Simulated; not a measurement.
# VIr: a sweep of the PAW cutoff

An exercise on one series of results from a longer session: the logs are not shown, and one member is left open.

Method: DFT, r2SCAN, PAW with the program's default frozen-core files, scalar-relativistic.

1 further run of the same task is left out (it didn't finish).

### Starting point

The structure is tetragonal, space group P4/mmm (No. 123). Conventional cell: a = 2.747 Å, b = 2.747 Å, c = 3.633 Å, α = 90.00°, β = 90.00°, γ = 90.00°. V (site symmetry 4/mmm) is surrounded by 8 Ir at 2.66 Å and 4 V at 2.75 Å. Ir (site symmetry 4/mmm) is surrounded by 8 V at 2.66 Å and 4 Ir at 2.75 Å.

As a file:

```
CELL_PARAMETERS angstrom
2.74700 0.00000 0.00000
0.00000 2.74700 0.00000
0.00000 0.00000 3.63273
ATOMIC_POSITIONS crystal
V 0.50000 0.50000 0.50000
Ir 0.00000 0.00000 0.00000
```

The cell is one relaxed in the Materials Project, used as it stands.

Atoms are numbered in the order of the input: V1, Ir2.

Set-up of the first run:

File input.yaml:

```yaml
crystal:
  lattice:
    - [2.7470026334, 0.0, 0.0]
    - [0.0, 2.7470026334, 0.0]
    - [0.0, 0.0, 3.63272957]
  atoms:
    - { symbol: V, position: [0.5, 0.5, 0.5] }
    - { symbol: Ir, position: [0.0, 0.0, 0.0] }
kpoints:
  mp_grid: { grid: [13, 13, 10] }
scf:
  occupations: { method: fermi_dirac, width: 0.05 }
hamiltonian:
  xc: r2scan
  pseudopotentials: { kind: paw }
output:
  forces: true
  stress: true
  eigenvalues: true
  efg: { contact_densities: true }
basis:
  ecutwfc: 150
```

Command:

```sh
$ dft run input.yaml --threads 1 --pin off --max-ram 2048MiB --backend cpu --events-out ev --progress --plain --runs-dir out
```

Among the steps run: With PAW files, cutoff 150 eV; With PAW files, cutoff 200 eV; With PAW files, cutoff 250 eV; With PAW files, cutoff 300 eV; With PAW files, cutoff 350 eV.

One of the session's tables, all rows but one given; the rest of the session is left out.

| cutoff (eV) | pressure (GPa) |
| --- | --- |
| 150 | -125.56 |
| 200 | -5.80 |
| 250 | 6.89 |
| 300 | ? |
| 350 | -1.35 |

Q: Estimate the row for cutoff (eV) = 300 from the others.

Worked estimate for «pressure (GPa)». A straight line through the neighbours (250, 6.89) and (350, -1.35) gives 6.89 + (-1.35 − 6.89) × (300 − 250) / (350 − 250) = 2.77; a parabola fitted to 3 rows on both sides gives 8.37.

As computed: pressure (GPa): -2.33. In «pressure (GPa)» the line misses by +5.10 and the parabola by +10.70. Between these rows the values bend or scatter more than so simple an estimate can follow.

Energies are those extrapolated to zero smearing.

Limits of these values: Warnings in the runs' records: cutoff below recommended, gradients without spin orbit.

Cost: 5 timed runs behind this (inputs of 2 atoms) needed 5.1 to 8.9 s of wall time each (median 7.7 s), on one thread of Intel Xeon Platinum 8488C (Sapphire Rapids). The hosts were shared, so the times are rough. The program was a development build.
